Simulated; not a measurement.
SbAs (started from an entry of an open crystallographic database): an output whose functional has been blanked. The cell was relaxed beforehand with r2SCAN.

```yaml
crystal:
  lattice:
    - [2.04309, 1.17958, 3.38331]
    - [-2.04309, 1.17958, 3.38331]
    - [0.00000, -2.35916, 3.38331]
  atoms:
    - { symbol: Sb, position: [0.50000, 0.50000, 0.50000] }
    - { symbol: As, position: [0.00000, 0.00000, 0.00000] }
```

```
Crystal: 2 atoms, lattice volume = 48.922 Å³
Basis set: ecut = 420 eV, 941 PW (Γ)
Bands: 19, of which v1, the nominal top of the filled ones, is band 15 counted from 1 (14 counted from 0)
Symmetry: 12 space group operations
Space group: R-3m (ITA 166)
k-points: 32 of 216
hybrid outer 1: dexx = +5.180e-3 eV, tail = 4.91e-3 eV
hybrid outer 2: dexx = +7.997e-4 eV, tail = 3.18e-3 eV, Δε = 3.37e-2 eV
hybrid outer 3: dexx = +1.593e-4 eV, tail = 1.99e-4 eV, Δε = 7.19e-2 eV
hybrid outer 4: dexx = +6.108e-7 eV, tail = 1.09e-6 eV, Δε = 3.23e-2 eV
hybrid outer 5: dexx = +1.673e-9 eV, tail = 1.30e-9 eV, Δε = 6.79e-5 eV, ΔF = 1.01e-28 eV/Å
hybrid SCF converged: 5 outer / 22 inner (+7 warm-up)
Free energy (F): -11344.831795 eV
Internal energy: -11344.831088 eV  (E = F + TS)
E sigma→0 (E₀):  -11344.831441 eV
Entropy (-TS):   -0.000707 eV (-0.354 meV/atom)
Fermi energy:    11.068726 eV
--- Per-component energies (eV) ---
  E_band       = -466.186339
  E_kinetic    = 307.505491
  E_local      = -3146.800600
  E_nonlocal   = -309.544111
  E_hartree    = 1602.472937
  E_xc         = -167.761401
  E_vxc        = -135.766379
  E_exx        = -113.672107
  E_paw        = -6349.488970
  E_vpaw       = -159.182405
  E_ewald      = -3166.793407
  E_core_change = -0.748928
  E_smearing   = -0.000707
--- Stress (GPa, compression-positive) ---
       -1.289269       0.000000       0.000000
        0.000000      -1.289269       0.000000
        0.000000       0.000000      -1.563191
  P = ⅓ Tr σ = -1.3806 GPa (-13.806 kbar)
--- Band table (eV; the first three rows and the last of 32) ---
  k-point 0: bands = […, -21.5850, -4.9287, 5.2877, 8.2118, 8.4029, 8.4029, 15.4548, 15.4548, 15.5292, 16.8392]
  k-point 1: bands = […, -21.5835, -4.5563, 3.5772, 8.3324, 8.4852, 9.4323, 13.9490, 13.9648, 14.3115, 17.0077]
  k-point 2: bands = […, -21.5802, -3.4695, 0.9418, 8.7418, 8.8535, 10.2355, 11.8498, 11.8815, 12.6981, 18.5388]
  k-point 31: bands = […, -21.5788, -2.2251, -1.0100, 9.4316, 9.4316, 10.4661, 10.4661, 10.7056, 12.0390, 21.0060]
```

**Question.** Which level of theory was used?
A. Hartree-Fock
B. PBE0
C. r2SCAN0
D. PBE

**Answer.** B. PBE0. The exchange loop and the term E_exx show exact exchange. PBE0 gives no gap: the lowest nominally empty band dips 1.00 eV below the top of the last filled one (its bottom at L, the top at k = (1/6, 1/6, 1/3)), so the cell is a metal or semimetal at this level. (Only one starting filling was tried, which a hybrid may keep.) Among hybrids the size of the gap and of E_exx follows the share and range of exact exchange. The stress of a hybrid is loosely converged here. Within one family of functionals the choice rests on the size of the gap and stress, not on a line of the log.

Run as `dft run input.yaml --threads 2 --pin off --max-ram 2211MiB --backend cpu --events-out ev --progress --plain --runs-dir out`.

Spin-unpolarised throughout; all numbers are computed.

Spin-orbit coupling is left out, which matters wherever the heavy atoms make up the band edges.

Where bands overlap, v1 and c1 are numbered by the electron count and aren't everywhere filled or empty.

The meshes of the hybrids are coarse, so their gaps aren't converged to the digits shown.

Wall times with 2 atoms in the input: PBE band structure, 2.4 s; PBE relaxation, 8.5 s; r2SCAN relaxation, 17 s; PBE0 single point, 43 s. They ran on 2 threads (processor not recorded). This isn't a like-for-like benchmark. The program was a development build.
